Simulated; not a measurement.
**CuCl2: convergence with ecutrho ratio**

Input of the first run (ecutrho ratio 4); the others differ in this setting and in those tied to it:

Contents of input.yaml:

```yaml
crystal:
  lattice:
    - [4.520648, 0.0, 0.0]
    - [0.0, 4.520648, 0.0]
    - [0.0, 0.0, 4.317712]
  atoms:
    - { symbol: Cu, position: [0.0, 0.0, 0.0] }
    - { symbol: Cl, position: [0.0, 0.5, 0.0] }
    - { symbol: Cl, position: [0.5, 0.0, 0.0] }
hamiltonian:
  xc: hse06
  pseudopotentials: { kind: paw }
kpoints:
  mp_grid: { grid: [3, 3, 3] }
scf:
  occupations: { method: gaussian, width: 0.1 }
output:
  forces: true
  stress: true
  eigenvalues: true
basis:
  ecutrho_ratio: 4
```

Potentials or basis: built-in PAW.

Run with:

```console
$ dft run input.yaml --threads 2 --pin off --max-ram 5632MiB --backend cpu --events-out ev --progress --plain --runs-dir out
```

Measurements of this composition are mostly on another form, of space group No. 12.

Hardware: 2 threads of Intel(R) Xeon(R) Platinum 8488C (Sapphire Rapids), with other jobs on the host.

```csv
ecutrho ratio,"energy less the tightest run, at zero smearing (meV/atom)",SCF cycles,CPU time (s),peak memory (GiB)
4,0.00,24,16,0.82
5,0.00,23,17,0.82
6,0.00,23,17,0.83
8,0.00,23,18,0.84
10,0.00,23,18,0.86
12,0.00,23,19,0.89
```

Against the tightest run, the energy stays within 1 meV/atom from 4 on. The tightest run that finished is the yardstick and may itself not be fully converged.

Caveat, for the tightest run too: the k mesh is coarse (spacing up to 0.49 Å⁻¹), so the values aren't converged, least of all with exact exchange; an odd number of electrons without spin polarisation forces a metal; a magnetic or distorted state may lie lower; the run has no spin polarisation.
